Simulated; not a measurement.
All-electron card of CaSn

```xyz
4
Lattice="2.4138 -5.7537 0.0000 2.4138 5.7537 0.0000 0.0000 0.0000 4.3832" Properties=species:S:1:pos:R:3 pbc="T T T"
Ca    2.4138    4.2196    3.2874
Ca    2.4138   -4.2196    1.0958
Sn    2.4138    0.9706    3.2874
Sn    2.4138   -0.9706    1.0958
```

Atom numbers follow the list: Ca1, Ca2, Sn3, Sn4.

The cell is the one relaxed in the Materials Project (mp-2450), not relaxed further here; entries there can be hypothetical.

No spin–orbit coupling, which matters for the heavy atoms here.

Levels of theory: DFT, PBEsol, all-electron LAPW, scalar-relativistic; DFT, PBEsol, PAW with the program's default frozen-core files, scalar-relativistic.

For LAPW: a Γ-centred 8×8×8 k mesh, Fermi–Dirac smearing of 0.05 eV, basis error target 0.5 meV/atom, no spin polarisation. PAW takes a cutoff of 420 eV at this cell (files made with PBE, cores remade for this functional). The runs share mesh, smearing and spin set-up. Values come from LAPW unless marked.

- Pressure at this cell: -13.7 kbar
- Band gap: none: bands cross the Fermi level, a metal
- Stress xx, yy, zz (compression positive): -1.68, -1.01, -1.41 GPa
- Largest force: 0.039 eV/Å on Sn3
- Density of states at the Fermi level (0.2 eV bin): 1.87 states/eV per cell
- Löwdin charges (with 0.67 e of the cell spilling out of the atomic basis, so their sizes and signs hang on that basis): Ca1 1.54, Sn3 -1.21 e
- Bader charges (from the PAW run): Ca1 +1.27, Sn3 -1.27 e
- Volume per atom: 30.44 Å³

Run times: of two timed runs behind this (inputs of 4 atoms), the shorter needed 67 s of wall time and the longer 2.7 min, on one thread (processor not recorded). The program was a development build.
